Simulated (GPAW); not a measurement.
The system is K2S.

```
K S
1.0
     0.00000    3.70694    3.70694
     3.70694    0.00000    3.70694
     3.70694    3.70694    0.00000
K S
2 1
Cartesian
  1.8535 1.8535 1.8535
  5.5604 5.5604 5.5604
  0.0000 0.0000 0.0000
```

The cell is a database's computed one.

| Quantity | Value |
| --- | --- |
| Program | GPAW 26.7.0 |
| Task | single point |
| Functional | PBE |
| Potentials or basis | GPAW PAW data sets (gpaw-data 1.2.1) |
| Cutoff | 600 eV |
| Basis | pw |
| k mesh | 6 × 6 × 6 |
| Occupations | fermi-dirac, width 0.05 eV |
| Spin | no spin polarisation |

On this cell: pressure 0.3 GPa; largest force zero by symmetry; band gap on the k mesh 2.37 eV, indirect (least direct gap 2.56 eV).

The same run follows on a disturbed copy (atoms moved at random, drawn with an rms of 0.05 Å):

```
CELL_PARAMETERS angstrom
0.00000 3.70694 3.70694
3.70694 0.00000 3.70694
3.70694 3.70694 0.00000
ATOMIC_POSITIONS crystal
K 0.25583 0.23884 0.25856
K 0.74806 0.75261 0.75736
S 0.99121 0.01335 0.00183
```

Question: What changes?

Answer: The energy moves by +2.9 meV/atom; pressure 0.4 GPa; largest force 0.164 eV/Å; band gap on the k mesh 2.37 eV, indirect (least direct gap 2.55 eV).

Forces on the atoms (eV/Å):
```
K    0.092 -0.100  0.038
K   -0.004 -0.032  0.006
S   -0.088  0.131 -0.043
```

Stress tensor (GPa, compression positive):
```
 0.39  0.02 -0.06
 0.02  0.38  0.08
-0.06  0.08  0.39
```

A k mesh can miss the band edges.

Timing: of two timed runs behind this (PBE single point; inputs of 3 atoms), the shorter needed 14 s of wall time and the longer 77 s, on one thread of Intel Xeon 6975P-C (Granite Rapids). The hosts were shared with other jobs.
